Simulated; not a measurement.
## ZrO2: equation of state with LDA

Crystal: ZrO2.

```
CELL_PARAMETERS angstrom
5.14870 0.00000 0.00000
0.00000 5.20230 0.00000
-0.84776 0.00000 5.25516
ATOMIC_POSITIONS crystal
Zr 0.27620 0.46030 0.70900
Zr 0.72380 0.96030 0.79100
Zr 0.72380 0.53970 0.29100
Zr 0.27620 0.03970 0.20900
O 0.06940 0.16850 0.84630
O 0.93060 0.66850 0.65370
O 0.93060 0.83150 0.15370
O 0.06940 0.33150 0.34630
O 0.44900 0.74410 0.97920
O 0.55100 0.24410 0.52080
O 0.55100 0.25590 0.02080
O 0.44900 0.75590 0.47920
```

```
Program             : unnamed code
Task                : equation of state
Functional          : LDA
Potentials or basis : built-in PAW
Cutoff              : 420 eV
Density cutoff      : 1680 eV
k mesh              : 5 × 5 × 5
Occupations         : fermi-dirac, width 0.05 eV
Spin                : spin-orbit coupling, no magnetisation
```

| Property | Result |
| --- | --- |
| Equilibrium volume | 11.39 Å³/atom |
| Bulk modulus at fixed shape and positions | 254 GPa |
| Pressure derivative of the bulk modulus | 4.2 |

Energy against volume, from the lowest point:
```
volume (Å³/atom)  energy (meV/atom)
          11.026               9.09
          11.261               0.45
          11.495               0.00
          11.730               6.83
          11.965              20.24
          12.199              39.58
          12.434              64.20
```

All runs of the series together: 9.9 min on 2 threads of Intel(R) Xeon(R) Platinum 8259CL CPU @ 2.50GHz (Skylake/Cascade Lake) (shared host).

Caveat: the cell was scaled at fixed shape and fractional positions, which overstates the stiffness of a crystal with free parameters, most of all of layers and chains.
